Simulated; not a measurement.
**RhTe under pressure: fit and missing row**

RhTe, P6_3/mmc, a = 4.020 Å, c = 5.709 Å. The structure is a COD entry; whether it is the stable form wasn't checked. The program: r2SCAN, PAW, 500 eV, Γ-centred 12×12×8 mesh on 4 atoms, Gaussian smearing 0.10 eV; no spin polarisation. Cell and atoms are relaxed at each pressure, and no other structure is tried, so the rows at high pressure may lie past a change of phase.

```
V (Å³/atom) P (GPa)
          ?    39.96
     17.859    19.99
     18.750    10.00
     19.307     5.00
     19.695     1.99
     19.979     0.00
     20.293    -2.01
```

Problem. Take V0 = 19.979 Å³/atom, fit the third-order Birch–Murnaghan form to the other rows, and predict the missing volume.

Solution. With the Eulerian strain f = ½[(V0/V)^(2/3) − 1] and y = P/[3f(1 + 2f)^(5/2)], the form is the line y = B0 + 1.5 B0 (B0′ − 4) f. Rows (f, y): 0.03883, 142.3; 0.02162, 138.7; 0.01154, 136.4; 0.00480, 134.9; -0.00517, 133.0. Means f = 0.01432, y = 137.06; Σ(Δf)² = 0.001132, ΣΔfΔy = 0.2419; the slope is their ratio. y = 134.0 + 213.7 f GPa, so B0 = 134.0 GPa and B0′ = 4 + 2 × (213.7)/(3 × 134.0) = 5.06. P = 39.96 GPa is met at f = 0.06598 (y = 148.10), so V = V0 (1 + 2f)^(−3/2) = 16.589 Å³/atom. The run gave 16.593 Å³/atom, so the fit is 0.004 Å³/atom too low, a small miss on the scale of the series. The form still works here, 91 % of the fitted range beyond its end.

Cost: 7 of the runs behind this (inputs of 4 atoms) took 2.2 to 3.9 min of wall time each (median 2.9 min), on one thread of Arm Neoverse V1. Of these: r2SCAN cell relaxation, 3.9 min. Launch command: `dft run input.yaml --threads 1 --pin off --max-ram 2560MiB --backend cpu --events-out ev --progress --plain --runs-dir out`. The hosts were shared, and the program was a development build.
